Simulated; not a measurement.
Input and command of a calculation (plane waves; scalar-relativistic PAW potentials unless the input names others):

```yaml
crystal:
  lattice:
    - [2.6860563853, 0.0, 0.0]
    - [-1.3430281927, 2.3261930656, 0.0]
    - [0.0, 0.0, 2.5280132497]
  atoms:
    - { symbol: Si, position: [0.0, 0.0, 0.0] }
basis:
  ecutwfc: 420
kpoints:
  mp_grid: { grid: [24, 24, 20] }
hamiltonian:
  xc: pbe
scf:
  occupations: { method: gaussian, width: 0.15 }
  max_iter: 50
output:
  forces: true
  eigenvalues: true
  stress: true
magnetization:
  spin_polarized: many
```

```bash
dft run input.yaml --threads 1 --pin off --max-ram 2560MiB --backend cpu --events-out ev --progress --plain --runs-dir out
```

Problem. What is wrong with this input?

Solution. The program refuses it, because of a value of the wrong type (magnetization.spin_polarized: not typed → "many"). Without that key it is accepted.

Abridged log:
```
Error: YAML parse error: error: line 22 column 19: invalid boolean (strict mode expects true/false)
  --> <input>:22:19
   |
20 |   stress: true
21 | magnetization:
22 |   spin_polarized: many
   |                   ^ invalid boolean (strict mode expects true/false)
```